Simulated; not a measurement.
LaGa2, DFT, PBEsol, PAW with the program's default frozen-core files, scalar-relativistic, run on 1 thread of Arm Neoverse V1 on a shared host.

The cell is a measured one (Crystallography Open Database entry 8101139); the temperature and pressure of the measurement aren't taken into account, and nothing was relaxed. The listed cell was then made from it by scaling, straining or moving an atom.

Command: `dft run input.yaml --threads 1 --pin off --max-ram 4096MiB --backend cpu --events-out ev --progress --plain --runs-dir out`

```yaml
crystal:
  lattice:
    - [4.3092014419, 0.0, 0.0]
    - [-2.154600721, 3.7318779187, 0.0]
    - [0.0, 0.0, 4.513602]
  atoms:
    - { symbol: La, position: [0.0, 0.0, 0.0] }
    - { symbol: Ga, position: [0.6666666667, 0.3333333333, 0.5] }
    - { symbol: Ga, position: [0.3333333333, 0.6666666667, 0.5] }
kpoints:
  mp_grid: { grid: [11, 11, 9] }
scf:
  occupations: { method: fermi_dirac, width: 0.05 }
hamiltonian:
  xc: pbesol
  pseudopotentials: { kind: paw }
output:
  forces: true
  stress: true
  eigenvalues: true
  efg: { contact_densities: true }
  write_density: true
  write_potential: true
  elf: true
  volumetric_format: npy
```

Q: How large is the problem that the program sets up?

A: 80 irreducible k-points, 1425 plane waves at Γ, 23 bands.

Q: Estimate the wall time and the peak memory.

A: 12 s of wall time for 7 SCF iterations, with a peak of 0.49 GiB. Times on shared machines scatter by tens of per cent.

Q: And the same cell and mesh by all-electron PAW (datasets made for this crystal), asked for forces, stress, eigenvalues, efg, on the same hardware?

A: 23 s, peak memory 0.68 GiB.
